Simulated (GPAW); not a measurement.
# Sn2Ir (Fm-3m) in GPAW: single point with PBE

Aim: the single point of Sn2Ir with PBE.

Program: GPAW 26.7.0. These are calculated values, not measurements. Logs are shortened: lines on timing, memory, paths and dates and some standing lists are left out, and cuts for length are marked. The log counts tension as positive stress, the text compression.

**1. The structure**

It takes space group Fm-3m (No. 225, cubic). The conventional cell has a = 6.338 Å, b = 6.338 Å, c = 6.338 Å, α = 90.00°, β = 90.00°, γ = 90.00°. Ir (site symmetry m-3m) has 8 Sn at 2.74 Å as nearest neighbours. Sn (site symmetry -43m) is surrounded by 4 Ir at 2.74 Å.

**2. Single point, PBE**

Input file run.py:

```python
from ase import Atoms
from ase.dft.bandgap import bandgap
from ase.io import write
from ase.units import GPa
from gpaw import GPAW, PW

atoms = Atoms(['Ir', 'Sn', 'Sn'],
              cell=[[0.0, 3.169, 3.169],
                    [3.169, 0.0, 3.169],
                    [3.169, 3.169, 0.0]],
              scaled_positions=[[0.0, 0.0, 0.0],
                                [0.75, 0.75, 0.75],
                                [0.25, 0.25, 0.25]],
              pbc=True)

calc = GPAW(mode=PW(400),
            xc='PBE',
            kpts={'size': (6, 6, 6), 'gamma': True},
            occupations={'name': 'fermi-dirac', 'width': 0.05},
            nbands=36,
            maxiter=120,
            txt='gpaw.txt')
atoms.calc = calc
energy = atoms.get_potential_energy()
forces = atoms.get_forces()
stress = atoms.get_stress()
calc.write('gs.gpw')
write('result.traj', atoms)
print(f'Energy: {energy:.6f} eV')
print('Forces (eV/A):')
print(forces.round(4))
print('Stress (GPa):', (stress / GPa).round(3))
print('Fermi level:', round(calc.get_fermi_level(), 4), 'eV')
print(f'Gap: {bandgap(calc)[0]:.4f} eV, direct: {bandgap(calc, direct=True)[0]:.4f} eV')
```

Potentials or basis: GPAW PAW data sets (gpaw-data 1.2.1), pw.

Launch:

```
> OMP_NUM_THREADS=1 python run.py
```

gpaw.txt:

```text
__  _  _
 | _ |_)|_||  |
 |__||  | ||/\| - 26.7.0

Input parameters:
  mode=PW(ecut=400.0),
  kpts=MonkhorstPack(size=(6, 6, 6), gamma=True),
  maxiter=120,
  nbands=36,
  occupations=Occupations(name='fermi-dirac', width=0.05),
  xc=XC(name='PBE')

Diagonalizing LCAO Hamiltonian
Converting LCAO to pw mode

                      Sn

            Sn

       Ir

Atoms  # Å, Bohr magnetons
|   | symbol |        x |        y |        z |    initial magnetic moments |
|---|--------|----------|----------|----------|-----------------------------|
| 0 |     Ir | 0.000000 | 0.000000 | 0.000000 | ( 0.0000,  0.0000,  0.0000) |
| 1 |     Sn | 4.753500 | 4.753500 | 4.753500 | ( 0.0000,  0.0000,  0.0000) |
| 2 |     Sn | 1.584500 | 1.584500 | 1.584500 | ( 0.0000,  0.0000,  0.0000) |

Unit cell  # Å
| periodic |        x |        y |        z |  lengths |    angles |
|----------|----------|----------|----------|----------|-----------|
|      yes | 0.000000 | 3.169000 | 3.169000 | 4.481643 | 60.000000 |
|      yes | 3.169000 | 0.000000 | 3.169000 | 4.481643 | 60.000000 |
|      yes | 3.169000 | 3.169000 | 0.000000 | 4.481643 | 60.000000 |

Number of symmetries: 48
Symmetry operations  # r_c * U_cc + t_c -> r_c
|    | kind |            matrix            |
|----|------|------------------------------|
|  0 |  σ   |  1, 0, 0,  1, 0,-1,  1,-1, 0 |
|  1 |  C2  |  1, 0, 0,  1,-1, 0,  1, 0,-1 |
|  2 |  E   |  1, 0, 0,  0, 1, 0,  0, 0, 1 |
|  3 |  σ   |  1, 0, 0,  0, 0, 1,  0, 1, 0 |
|  4 |  C4  |  1, 0,-1,  1, 0, 0,  1,-1, 0 |
|  5 |  S6  |  1, 0,-1,  1,-1, 0,  1, 0, 0 |
|  6 |  σ   |  1, 0,-1,  0, 1,-1,  0, 0,-1 |
|  7 |  C3  |  1, 0,-1,  0, 0,-1,  0, 1,-1 |
|  8 |  S6  |  1,-1, 0,  1, 0, 0,  1, 0,-1 |
|  9 |  C4  |  1,-1, 0,  1, 0,-1,  1, 0, 0 |
| 10 |  C3  |  1,-1, 0,  0,-1, 1,  0,-1, 0 |
| 11 |  σ   |  1,-1, 0,  0,-1, 0,  0,-1, 1 |
| 12 |  σ   |  0, 1, 0,  1, 0, 0,  0, 0, 1 |
| 13 |  C4  |  0, 1, 0,  0, 1,-1, -1, 1, 0 |
| 14 |  C3  |  0, 1, 0,  0, 0, 1,  1, 0, 0 |
| 15 |  S6  |  0, 1, 0, -1, 1, 0,  0, 1,-1 |
| 16 |  C2  |  0, 1,-1,  1, 0,-1,  0, 0,-1 |
| 17 |  σ   |  0, 1,-1,  0, 1, 0, -1, 1, 0 |
| 18 |  S4  |  0, 1,-1,  0, 0,-1,  1, 0,-1 |
| 19 |  C4  |  0, 1,-1, -1, 1, 0,  0, 1, 0 |
| 20 |  C3  |  0, 0, 1,  1, 0, 0,  0, 1, 0 |
| 21 |  σ   |  0, 0, 1,  0, 1, 0,  1, 0, 0 |
| 22 |  S6  |  0, 0, 1,  0,-1, 1, -1, 0, 1 |
| 23 |  C4  |  0, 0, 1, -1, 0, 1,  0,-1, 1 |
| 24 |  S4  |  0, 0,-1,  1, 0,-1,  0, 1,-1 |
| 25 |  C3  |  0, 0,-1,  0, 1,-1,  1, 0,-1 |
| 26 |  C2  |  0, 0,-1,  0,-1, 0, -1, 0, 0 |
| 27 |  S6  |  0, 0,-1, -1, 0, 0,  0,-1, 0 |
| 28 |  S4  |  0,-1, 1,  1,-1, 0,  0,-1, 0 |
| 29 |  C4  |  0,-1, 1,  0, 0, 1, -1, 0, 1 |
| 30 |  C2  |  0,-1, 1,  0,-1, 0,  1,-1, 0 |
| 31 |  σ   |  0,-1, 1, -1, 0, 1,  0, 0, 1 |
| 32 |  C3  |  0,-1, 0,  1,-1, 0,  0,-1, 1 |
| 33 |  S6  |  0,-1, 0,  0, 0,-1, -1, 0, 0 |
| 34 |  S4  |  0,-1, 0,  0,-1, 1,  1,-1, 0 |
| 35 |  C2  |  0,-1, 0, -1, 0, 0,  0, 0,-1 |
| 36 |  C2  | -1, 1, 0,  0, 1, 0,  0, 1,-1 |
| 37 |  S6  | -1, 1, 0,  0, 1,-1,  0, 1, 0 |
| 38 |  S4  | -1, 1, 0, -1, 0, 1, -1, 0, 0 |
| 39 |  C3  | -1, 1, 0, -1, 0, 0, -1, 0, 1 |
| 40 |  S6  | -1, 0, 1,  0, 0, 1,  0,-1, 1 |
| 41 |  C2  | -1, 0, 1,  0,-1, 1,  0, 0, 1 |
| 42 |  C3  | -1, 0, 1, -1, 1, 0, -1, 0, 0 |
| 43 |  S4  | -1, 0, 1, -1, 0, 0, -1, 1, 0 |
| 44 |  C2  | -1, 0, 0,  0, 0,-1,  0,-1, 0 |
| 45 |  i   | -1, 0, 0,  0,-1, 0,  0, 0,-1 |
| 46 |  σ   | -1, 0, 0, -1, 1, 0, -1, 0, 1 |
| 47 |  C2  | -1, 0, 0, -1, 0, 1, -1, 1, 0 |

BZ-sampling:
  Number of BZ points: 216
  Number of IBZ points: 16

  Monkhorst-Pack size: [6, 6, 6]
  Monkhorst-Pack shift: [0.08333333333333333, 0.08333333333333333, 0.08333333333333333]

K-points  # in reciprocal-cell coordinates
|     |                                coordinates |     weight |
|-----|--------------------------------------------|------------|
|   0 | (  0.00000000,   0.00000000,   0.00000000) | 0.00462963 |
|   1 | (  0.16666667,   0.16666667,   0.00000000) | 0.02777778 |
|   2 | (  0.16666667,   0.16666667,   0.16666667) | 0.03703704 |
|   3 | (  0.33333333,   0.16666667,   0.16666667) | 0.05555556 |
|   4 | (  0.33333333,   0.33333333,  -0.33333333) | 0.05555556 |
|   5 | (  0.33333333,   0.33333333,   0.00000000) | 0.02777778 |
|   6 | (  0.33333333,   0.33333333,   0.16666667) | 0.11111111 |
|   7 | (  0.33333333,   0.33333333,   0.33333333) | 0.03703704 |
|   8 | (  0.50000000,   0.33333333,  -0.33333333) | 0.11111111 |
|   9 | (  0.50000000,   0.33333333,  -0.16666667) | 0.05555556 |
| ... |                                            |            |
|  15 | (  0.50000000,   0.50000000,   0.50000000) | 0.01851852 |

Plane wave coefficients: 1173
Cutoff: 400.0 eV

Spin-components: 1 (collinear spins)
Bands:           36
Projectors:      18
Spin-degeneracy: 2
Datatype:        complex128

Parallelization:
  kpt:    1
  domain: 1
  band:   1

Density:
  Valence electrons: 43.0
  Components: 1
  Grid points: [21 21 21]
  Charge: 0.0  # |e|

Potential:
  Grid points: [21 21 21]

species:
  Ir:
    name:    Iridium
    Z:       77.0
    valence: 15
    core:    62
    charge:  0.0  # [|e|]
    compensation charges:
      type: gauss
      rc: 0.40  # [Å]
      lmax: 2
    cutoffs:
      filter: 2.40  # [Å]
      core: 2.36  # [Å]
    projectors
    | kind |    occ | energy [eV] | rcut [Å] |
    |------|--------|-------------|----------|
    |   6s |  2.000 |      -6.307 |    1.296 |
    |   5p |  6.000 |     -54.741 |    1.328 |
    |   6p |  0.000 |      -1.224 |    1.328 |
    |   5d |  7.000 |      -7.169 |    1.286 |
    |    s |        |      20.905 |    1.296 |
    |    d |        |      20.043 |    1.286 |

    Using partial waves for Ir as LCAO basis

  Sn:
    name:    Tin
    Z:       50.0
    valence: 14
    core:    36
    charge:  0.0  # [|e|]
    compensation charges:
      type: gauss
      rc: 0.38  # [Å]
      lmax: 2
    cutoffs:
      filter: 2.23  # [Å]
      core: 2.35  # [Å]
    projectors
    | kind |    occ | energy [eV] | rcut [Å] |
    |------|--------|-------------|----------|
    |   5s |  2.000 |     -10.538 |    1.201 |
    |   5p |  2.000 |      -3.696 |    1.270 |
    |   4d | 10.000 |     -25.845 |    1.185 |
    |    s |        |      16.674 |    1.201 |
    |    p |        |      23.515 |    1.270 |
    |    d |        |       1.367 |    1.185 |

    Using partial waves for Sn as LCAO basis

Reference energy: -820506.235950  # eV

eigensolver:
  PPCG
  Converge bands: occupied
  niter=2

density mixing:
  MSR1-Mixer
  Pratt-step length: 0.05
  Maximum mixing coefficient: 0.75
  Old densities: 10
  SVD Regularization: 0.005
  Good broyden scale: 1.0
  Trust region scale: 1.0
  Backstep threshold: 4.0
  History deletion threshold: 6.0
  Fourier metric: weight=20.0, sigma=0.015

occupation numbers:
  Fermi-Dirac:
    width: 0.0500  # eV

poisson solver:
  ecut: 3200.0  # eV

xc functional:
  name: PBE with 2 nearest neighbor stencil

convergence criteria:
- Maximum [total energy] change in last 3 cyles: 0.0005 eV / valence electron
- Maximum integral of absolute [dens]ity change: 0.0001 electrons / valence electron
- Maximum integral of absolute [eigenst]ate change: 4e-08 eV^2 / valence electron
maximum number of iterations: 120

SCF iterations
|iter     | |      energy | eigst |  dens |
|---------|-|-------------|-------|-------|
|iter:   1| |  -18.709032 | +0.14 |       |
|iter:   2| |  -18.512711 | -1.78 | -1.27 |
|iter:   3| |  -18.039013 | -2.09 | -1.33 |
|iter:   4| |  -18.001344 | -3.13 | -1.64 |
|iter:   5| |  -18.002813 | -3.13 | -1.91 |
|iter:   6| |  -18.004584c| -4.26 | -2.53 |
|iter:   7| |  -18.004980c| -4.74 | -2.95 |
|iter:   8| |  -18.004992c| -6.36 | -3.83 |
|iter:   9| |  -18.004994c| -7.69c| -4.51c|

Converged in 9 steps
Energy contributions relative to reference atoms: (reference = -820506.235950)

Energy contributions:
  Kinetic:          29.151516
  Coulomb:         -24.612971
  Zero:             -0.123221
  External:          0.000000
  Xc:              -22.412381
  Entropy:          -0.015874
  Spinorbit:         0.000000
  ----------------------------
  Free energy:     -18.012931
  Extrapolated:    -18.004994

dipole moment: (-22.814697, -22.814697, -22.814697)  # |e|*Ang

Fermi level: 9.342
Eigenvalues  # (at kpt = [0.000, 0.000, 0.000])
| band index |      eig [eV] | occ [0-2] |
|------------|---------------|-----------|
|          0 |       -39.238 |     2.000 |
|        ... |               |           |
|         12 |       -11.798 |     2.000 |
|         13 |        -2.227 |     2.000 |
|         14 |         4.910 |     2.000 |
|         15 |         4.910 |     2.000 |
|         16 |         4.910 |     2.000 |
|         17 |         7.140 |     2.000 |
[... 8 lines left out ...]
|         26 |        13.892 |     0.000 |
|         27 |        13.892 |     0.000 |
|        ... |               |           |
|         35 |        26.421 |     0.000 |

No gap
No difference between direct/indirect transitions

Forces  # eV/Ang
|        x |        y |        z |
|----------|----------|----------|
| -0.00000 | -0.00000 | -0.00000 |  # Ir   0
| -0.00000 | -0.00000 |  0.00000 |  # Sn   1
|  0.00000 |  0.00000 |  0.00000 |  # Sn   2

Stress tensor  # eV/Ang^3
|         x |         y |         z |
|-----------|-----------|-----------|
| -0.006958 | -0.000000 |  0.000000 |
| -0.000000 | -0.006958 |  0.000000 |
|  0.000000 |  0.000000 | -0.006958 |

# Writing to gs.gpw (mode='')
```

It took 19 s on 1 thread of Arm Neoverse V1, shared host; peak memory 0.15 GiB.

The run converged, but some of its settings lie outside the range that counts as converged, so its numbers aren't taken as properties of the crystal.

What came out:

```
Free energy            : -18.0129 eV
Pressure               : 1.1 GPa
Band gap on the k mesh : none (metal or under the smearing width)
```

Caveat: the cutoff is short for stress and forces, so pressures can be off by a GPa or more.
